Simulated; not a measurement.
ZrPbO3: the effect of Hubbard term

ZrPbO3:

```
Pb Zr O
1.0
     4.20893    0.00000    0.00000
     0.00000    4.20893    0.00000
     0.00000    0.00000    4.20893
Pb Zr O
1 1 3
Cartesian
  2.1045 2.1045 2.1045
  0.0000 0.0000 0.0000
  0.0000 2.1045 0.0000
  0.0000 0.0000 2.1045
  2.1045 0.0000 0.0000
```

The cell is a database's computed one.

Alike in all runs:

* Program: an electronic-structure code
* Task: projected density of states
* Functional: r2SCAN
* Potentials or basis: built-in PAW
* Cutoff: 500 eV
* Density cutoff: 2000 eV
* k mesh: 6 × 6 × 6
* Occupations: fermi-dirac, width 0.05 eV
* Spin: no spin polarisation
* Hubbard projectors: ortho-atomic (the default)
* Double counting: fll (the default)

Problem. One run gave: gap on the mesh 2.63 eV; pressure -2.4 GPa. Which Hubbard term did it use?
A. Zr d U = 8 eV
B. Zr d U = 6 eV
C. Zr d U = 5 eV
D. Zr d U = 3 eV
E. Zr d U = 2 eV

Solution. B.

```csv
Hubbard term,gap on the mesh (eV),pressure (GPa)
Zr d U = 1 eV,2.72,-5.1
Zr d U = 2 eV,2.70,-4.7
Zr d U = 3 eV,2.68,-4.1
Zr d U = 4 eV,2.67,-3.6
Zr d U = 5 eV,2.65,-3.0
Zr d U = 6 eV,2.63,-2.4
Zr d U = 8 eV,2.60,-1.0
```

Caveats: spin-orbit coupling is left out, which as a rule narrows the gap of such compounds by several tenths of an eV; the PAW data sets come from PBE, with cores solved anew for the run's functional, which leaves a small shift of forces and pressure; the density of states is complete only up to the lowest level of the last band computed.

A k mesh can miss the band edges.

Not every run made on this cell is shown here.

Time and hardware: 7 timed runs behind this (inputs of 5 atoms) took 8.6 to 9.4 s of wall time each (median 8.7 s), on 2 threads of Arm Neoverse V1. Launch command: `dft run input.yaml --threads 2 --pin off --max-ram 5632MiB --backend cpu --events-out ev --progress --plain --runs-dir out`. The hosts were shared with other jobs. The program was a development build.
